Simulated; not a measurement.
The cell is COD entry 1537426, as deposited and not checked against the literature; nothing was relaxed.

NaInSe₂: DFT, PBE, all-electron LAPW, scalar-relativistic.

```yaml
crystal:
  lattice:
    - [1.9860015364, 1.1466185216, 6.96333]
    - [-1.9860015364, 1.1466185216, 6.96333]
    - [0.0, -2.2932370433, 6.96333]
  atoms:
    - { symbol: Na, position: [0.5, 0.5, 0.5] }
    - { symbol: In, position: [0.0, 0.0, 0.0] }
    - { symbol: Se, position: [0.26, 0.26, 0.26] }
    - { symbol: Se, position: [0.74, 0.74, 0.74] }
kpoints:
  mp_grid: { grid: [9, 9, 9] }
  band_path:
    path:
      - [0.0, 0.0, 0.0]
      - [0.5, 0.5, 0.5]
      - [0.8152569022, 0.1847430978, 0.5]
      - [0.5, -0.1847430978, 0.1847430978]
      - [0.5, 0.0, 0.0]
      - [0.0, 0.0, 0.0]
      - [0.3423715489, -0.3423715489, 0.0]
      - [0.6576284511, 0.0, 0.3423715489]
      - [0.5, 0.0, 0.5]
    npoints: 8
scf:
  occupations: { method: fermi_dirac, width: 0.01 }
hamiltonian:
  xc: pbe
  pseudopotentials: { kind: all_electron, lapw: { basis_error: 0.0005 } }
output:
  forces: true
  stress: true
  eigenvalues: true
  populations: true
  dos: { projected: true, de: 0.2, e_range: [-14, 8] }
```

Output:

```
Na: projections on atomic orbitals take those of the free atom 1s2 2s2 2p6 3s1, of charge +0.00 (hamiltonian.pseudopotentials.projection_atoms)
In: projections on atomic orbitals take those of the free atom 1s2 2s2 2p6 3s2 3p6 3d10 4s2 4p6 4d10 5s2 5p1, of charge +0.00 (hamiltonian.pseudopotentials.projection_atoms)
Se: projections on atomic orbitals take those of the free atom 1s2 2s2 2p6 3s2 3p6 3d10 4s2 4p4, of charge +0.00 (hamiltonian.pseudopotentials.projection_atoms)
LAPW: plane waves up to 8.298 Å⁻¹, error target 5.0e-4 eV per atom; small_component_spin mean_spin; Na in spheres of 1.435 Å, 9 of its electrons in bands, Dirac shells []; Se in spheres of 1.323 Å, 24 of its electrons in bands, Dirac shells []; In in spheres of 1.435 Å, 21 of its electrons in bands, Dirac shells []
Engine: dft
Pseudopotentials: kind: all_electron
Pseudopotential: Na, LAPW, valence charge 9, Koelling and Harmon's equation, gaussian nucleus
Pseudopotential: In, LAPW, valence charge 21, Koelling and Harmon's equation, gaussian nucleus
Pseudopotential: Se, LAPW, valence charge 24, Koelling and Harmon's equation, gaussian nucleus
Functional definition: PBE
  parameter kappa = 0.804
  parameter beta = 0.06672455060314922
  exchange = pbe_x(kappa = kappa, mu = beta*pi^2/3)
  correlation = pbe_c(beta = beta)
Crystal: 4 atoms, lattice volume = 95.141 Å³
Basis set: ecut = 262.3136452985177 eV, 895 PW (Γ), FFT grids on a1−a3, a2−a3, a3, exchange–correlation at level 2
Bands: 47, of which v1, the nominal top of the filled ones, is band 39 counted from 1 (38 counted from 0)
Symmetry: 12 space group operations
Space group: R-3m (ITA 166), of the structure as read, at distance tolerance 4.6e-5 Å
k-points: 85 of 729
Non-local potential: Na, projectors of the file, none
Non-local potential: In, projectors of the file, none
Non-local potential: Se, projectors of the file, none
Initial density: superposition of atomic densities (chi_scale 0.1, normalization cell, long waves kept (reshape's long-wave potential 0.11 eV rms))
Initial wavefunctions: plane waves of lowest kinetic energy (no species holds an atomic orbital)
Functional: x = pbe(κ = 0.804, μ = 0.2195149727645171), c = pbe(β = 0.06672455060314922)
iter 1 solved again at ethr=1.98e-3 eV; its pass at ethr=1.00e-1 eV (dr2=1.54e0 eV) is discarded
SCF iter   1: F=—  HF=-296721.118450 eV  |F-HF|=—  |Δ(HF+E_count)|=         —  Δρ=2.80e-2  dr2=1.54e0  ethr=1.98e-3  ⟨swp⟩=2.0  Hψ=25232  notcnv=0
preconditioner: auto → Resta (q_TF=auto, 2.639 Å⁻¹)  ε∞=2.7  [insulator: Δε(μ)=1.664 eV  Ē_g=16.764 eV  σ=0.010 eV  W_gap=1.00  n_scr=28 (ndim 8)  ℏωp=21.5 eV  f_vac=0.082  D(μ)=0.00/eV (n_scr^D=0)  ε∞_Penn≈2.7]
SCF iter   2: F=—  HF=-296720.587101 eV  |F-HF|=—  |Δ(HF+E_count)|=   5.31e-1  Δρ=1.14e-2  dr2=2.44e-1  ethr=1.98e-3  ⟨swp⟩=2.0  Hψ=12242  notcnv=0
SCF iter   3: F=—  HF=-296720.552875 eV  |F-HF|=—  |Δ(HF+E_count)|=   3.42e-2  Δρ=5.62e-3  dr2=5.81e-2  ethr=3.13e-4  ⟨swp⟩=2.0  Hψ=12241  notcnv=0
iter 4 solved again at ethr=4.16e-6 eV; its pass at ethr=7.45e-5 eV (dr2=3.24e-3 eV) is discarded
SCF iter   4: F=—  HF=-296720.553393 eV  |F-HF|=—  |Δ(HF+E_count)|=         —  Δρ=1.41e-3  dr2=3.24e-3  ethr=4.16e-6  ⟨swp⟩=2.0  Hψ=20686  notcnv=0
the basis was enlarged: its passes take 380.7 KiB over the memory plan, 1 of 1 planned eigensolver slots
SCF iter   5: F=—  HF=-296720.554340 eV  |F-HF|=—  |Δ(HF+E_count)|=   9.47e-4  Δρ=3.01e-4  dr2=1.05e-4  ethr=4.16e-6  ⟨swp⟩=3.0  Hψ=12560  notcnv=0
SCF iter   6: F=—  HF=-296720.554482 eV  |F-HF|=—  |Δ(HF+E_count)|=   1.42e-4  Δρ=1.17e-4  dr2=1.54e-5  ethr=1.35e-7  ⟨swp⟩=3.0  Hψ=12535  notcnv=0
SCF iter   7: F=—  HF=-296720.554503 eV  |F-HF|=—  |Δ(HF+E_count)|=   2.11e-5  Δρ=2.97e-5  dr2=1.12e-6  ethr=1.97e-8  ⟨swp⟩=3.0  Hψ=12121  notcnv=0
SCF iter   8: F=—  HF=-296720.554505 eV  |F-HF|=—  |Δ(HF+E_count)|=   1.77e-6  Δρ=6.94e-6  dr2=8.66e-8  ethr=1.44e-9  ⟨swp⟩=3.0  Hψ=12228  notcnv=0
SCF iter   9: F=-296720.554505 eV  HF=-296720.554505 eV  |F-HF|=6.00e-9  |Δ(HF+E_count)|=   5.17e-8  Δρ=2.26e-6  dr2=7.46e-9  ethr=1.11e-10  ⟨swp⟩=3.0  Hψ=12186  notcnv=0
SCF 1 converged in 9 iterations: F = -296720.554505 eV  dr2 = 7.46e-9
NSCF: frozen V_eff on 65 k-points
SCF converged after 9 iterations
Free energy (F): -296720.554505 eV
Harris-Foulkes:  -296720.554505 eV  (|F-HF|=6.00e-9)
Internal energy: -296720.554505 eV  (E = F + TS)
E sigma→0 (E₀):  -296720.554505 eV
Fermi energy:    8.799479 eV
--- Per-component energies (eV) ---
  E_band       = -3988.577467
  E_kinetic    = 307801.628614
  E_xc         = -9538.485286
  E_electrostatic = -594983.697834  (all electrons and nuclei)
  E_smearing   = -0.000000  (= −TS)
  E_closure    = 0.000000  (closes the sum)
  E_atoms      = -296706.540544  (free atoms, spherical and without spin; not in F)
  Σ components = -296720.554505   (vs F -296720.554505, Δ=0.00e0)
  Basis errors (estimates in eV, not in F): energy 1.7e-4 per atom: plane waves 1.4e-4 (7.8e-5 summed), levels above the bands 0.0e0, relativity 5.2e-8, radial functions 2.2e-5, core shells 6.3e-8; eigenvalues (radial functions only) 6.4e-6; not estimated: angular momenta, meshes, grids; target (lapw.basis_error) 5.0e-4; muffin-tin radii Na 1.435 Å, Se 1.323 Å, In 1.435 Å
--- Forces (eV/Å), atoms counted from 1 ---
  atom   1  Na    -0.00000000    -0.00000000    -0.00000000
  atom   2  In     0.00000000     0.00000000     0.00000000
  atom   3  Se     0.00000000     0.00000000    -0.27471658
  atom   4  Se     0.00000000    -0.00000000     0.27471658
  max |Σ_I F_I| component: 5.55e-17 eV/Å
--- Stress (GPa, compression-positive) ---
        2.669534       0.000000       0.000000
        0.000000       2.669534       0.000000
        0.000000       0.000000       2.467062
  P = ⅓ Tr σ = 2.6020 GPa (26.020 kbar)
--- Band table (eV; the first three rows and the last of 85) ---
  k-point 0: bands = ["-198.4494", "-198.4494", "-137.9237", "-137.9237", "-137.9237", "-137.9237", "-137.9016", "-137.9016", "-106.5476", "-65.0405", "-65.0405", "-65.0389", "-42.9558", "-38.1447", "-38.1447", "-38.1447", "-38.1447", "-38.1292", "-38.1292", "-38.1288", "-38.1288", "-38.1213", "-38.1212", "-14.8781", "-14.8718", "-14.8718", "-5.7206", "-5.7206", "-5.6679", "-5.6183", "-5.6183", "-4.6338", "-3.5817", "3.4225", "7.7312", "7.8609", "7.8609", "8.0459", "8.0459", "9.3837", "11.6182", "13.7138", "13.7138", "14.6733", "16.6832", "16.6832", "16.7344"]
  k-point 1: bands = ["-198.4494", "-198.4494", "-137.9237", "-137.9237", "-137.9237", "-137.9237", "-137.9016", "-137.9016", "-106.5476", "-65.0406", "-65.0405", "-65.0389", "-42.9557", "-38.1447", "-38.1447", "-38.1446", "-38.1446", "-38.1292", "-38.1292", "-38.1289", "-38.1288", "-38.1213", "-38.1212", "-14.8776", "-14.8738", "-14.8722", "-5.7630", "-5.7138", "-5.6588", "-5.6260", "-5.6168", "-4.5428", "-3.4788", "3.4827", "6.8854", "7.4866", "7.5495", "7.7167", "8.1163", "10.2486", "12.2080", "13.0524", "14.0026", "15.2122", "15.9835", "16.8736", "17.0263"]
  k-point 2: bands = ["-198.4494", "-198.4494", "-137.9237", "-137.9237", "-137.9237", "-137.9237", "-137.9016", "-137.9016", "-106.5476", "-65.0407", "-65.0406", "-65.0389", "-42.9556", "-38.1447", "-38.1446", "-38.1445", "-38.1445", "-38.1292", "-38.1292", "-38.1289", "-38.1289", "-38.1212", "-38.1211", "-14.8788", "-14.8763", "-14.8734", "-5.8676", "-5.7002", "-5.6476", "-5.6271", "-5.6092", "-4.2791", "-3.2350", "3.5510", "5.7013", "6.4615", "7.0645", "7.6277", "8.0499", "10.8924", "12.2145", "13.7866", "14.5960", "14.9227", "15.8321", "16.0612", "17.2555"]
  k-point 84: bands = ["-198.4494", "-198.4494", "-137.9237", "-137.9237", "-137.9237", "-137.9237", "-137.9016", "-137.9016", "-106.5476", "-65.0406", "-65.0405", "-65.0389", "-42.9557", "-38.1447", "-38.1447", "-38.1446", "-38.1446", "-38.1292", "-38.1292", "-38.1289", "-38.1289", "-38.1213", "-38.1212", "-14.8776", "-14.8738", "-14.8722", "-5.7641", "-5.7137", "-5.6589", "-5.6261", "-5.6168", "-4.4580", "-3.6080", "3.9534", "6.2945", "7.0998", "7.5001", "7.6907", "8.1746", "11.0994", "12.2787", "13.6156", "14.0291", "14.1687", "15.9178", "16.1873", "17.3318"]
--- Löwdin populations: 4 sites ---
  site symbol       q [e]
     0     Na     10.3422
     1     In     48.6633
     2     Se     34.4550
     3     Se     34.4550
  spilling = 0.000660 (of n_electrons = 128.000000)
```

populations.tsv:

```
# site	symbol	l	j	q
# orbitals = lowdin
# n_electrons = 128.000000
# spilling = 0.000660
# projection_atom_Na: 1s2 2s2 2p6 3s1
# projection_atom_In: 1s2 2s2 2p6 3s2 3p6 3d10 4s2 4p6 4d10 5s2 5p1
# projection_atom_Se: 1s2 2s2 2p6 3s2 3p6 3d10 4s2 4p4
0	Na	0_1S	-	1.999933
0	Na	0_2S	-	1.992005
0	Na	0_3S	-	0.352299
0	Na	1_2P	-	5.997925
1	In	0_1S	-	1.999999
1	In	0_2S	-	1.999963
1	In	0_3S	-	1.999434
1	In	0_4S	-	1.991620
1	In	0_5S	-	1.007890
1	In	1_2P	-	6.000000
1	In	1_3P	-	5.999968
1	In	1_4P	-	5.995714
1	In	1_5P	-	1.673589
1	In	2_3D	-	10.000000
1	In	2_4D	-	9.995084
2	Se	0_1S	-	1.999993
2	Se	0_2S	-	1.999645
2	Se	0_3S	-	1.992623
2	Se	0_4S	-	1.750149
2	Se	1_2P	-	5.999996
2	Se	1_3P	-	5.998814
2	Se	1_4P	-	4.714373
2	Se	2_3D	-	9.999458
3	Se	0_1S	-	1.999993
3	Se	0_2S	-	1.999645
3	Se	0_3S	-	1.992623
3	Se	0_4S	-	1.750149
3	Se	1_2P	-	5.999996
3	Se	1_3P	-	5.998814
3	Se	1_4P	-	4.714373
3	Se	2_3D	-	9.999458
```

The run behind this (4 atoms in its input) took 85 s of wall time on one thread (processor not recorded). The program was a development build.
